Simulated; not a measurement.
Crystal: LuC2.

```xyz
3
Lattice="-1.7830 1.7830 3.0290 1.7830 -1.7830 3.0290 1.7830 1.7830 -3.0290" Properties=species:S:1:pos:R:3 pbc="T T T"
Lu    0.0000    0.0000    0.0000
C     0.0000    0.0000    2.3751
C     0.0000    0.0000    3.6828
```

The cell comes from a database or a generator and needn't be the stable form of this composition.

Base run:

```yaml
Program: an electronic-structure code
Functional: PBEsol
Potentials_or_basis: all-electron LAPW, scalar-relativistic
Cutoff: 566 eV
Density_cutoff: 2265 eV
Basis_error_allowed: 0.002 eV/atom
k_mesh: 10 × 10 × 10
Occupations: fermi-dirac, width 0.05 eV
Spin: no spin polarisation
```

Its results: pressure -5.1 GPa; largest force 0.004 eV/Å.

The run is repeated on the same cell with these changes: functional from PBEsol to LDA. What comes out?

Pressure -9.5 GPa; largest force 0.427 eV/Å.

LDA binds more tightly than PBEsol, so the same cell stands under less pressure.

Not every run made on this cell is shown here.

Wall times with 3 atoms in the input: PBEsol band structure, 41 s; LDA band structure, 45 s. They ran on 2 threads of Intel Xeon Platinum 8375C (Ice Lake). This isn't a like-for-like benchmark. The hosts were shared, and the program was a development build.
